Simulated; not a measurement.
**EuCd: the effect of fixed moment**

EuCd:

```xyz
2
Lattice="3.9169 0.0000 0.0000 0.0000 3.9169 0.0000 0.0000 0.0000 3.9169" Properties=species:S:1:pos:R:3 pbc="T T T"
Eu    1.9584    1.9584    1.9584
Cd    0.0000    0.0000    0.0000
```

The cell comes from a database or a generator and needn't be the stable form of this composition.

Alike in all runs:

* Program: an electronic-structure code
* Task: single point
* Functional: PBE
* Potentials or basis: built-in PAW
* Cutoff: 420 eV (not typed: the program's choice for these potentials)
* k mesh: 6 × 6 × 6
* Occupations: fermi-dirac, width 0.05 eV

```csv
fixed moment,spin,starting moments,energy over the lowest run (meV/atom),pressure (GPa)
0,"collinear spin, program default start",-,3590.2,-2.5
1.8,"collinear spin, ferromagnetic start","[1.8, 0.0] μB",2299.1,-1.3
3.5,"collinear spin, ferromagnetic start","[3.5, 0.0] μB",1468.2,1.4
5.2,"collinear spin, ferromagnetic start","[5.2, 0.0] μB",418.2,0.8
7,"collinear spin, ferromagnetic start","[7.0, 0.0] μB",0.0,0.4
8.8,"collinear spin, ferromagnetic start","[8.8, 0.0] μB",265.7,1.5
10.5,"collinear spin, ferromagnetic start","[10.5, 0.0] μB",1914.3,4.8
14,"collinear spin, ferromagnetic start","[14.0, 0.0] μB",?,?
```

Question: What does the run with fixed moment 14 give?

Answer: Energy over the lowest run 13511.9 meV/atom; pressure 13.2 GPa.

Worked out: A parabola through the other rows of the energy over the lowest run, of slope 1240 meV/atom per unit of fixed moment there, extrapolates to 4871.5 meV/atom, against the run's 13511.9. The pressure follows no smooth curve through the other rows.

Caveats: the total moment is fixed, so each spin has its own Fermi level; the thresholds are loose for stress.

Run times: 8 timed runs behind this (PBE single point; inputs of 2 atoms) took 2.7 to 23 s of wall time each (median 3.7 s), on 2 threads of Arm Neoverse V2. Launch command: `dft run input.yaml --threads 2 --pin off --max-ram 5632MiB --backend cpu --events-out ev --progress --plain --runs-dir out`. The hosts were shared, and the program was a development build.
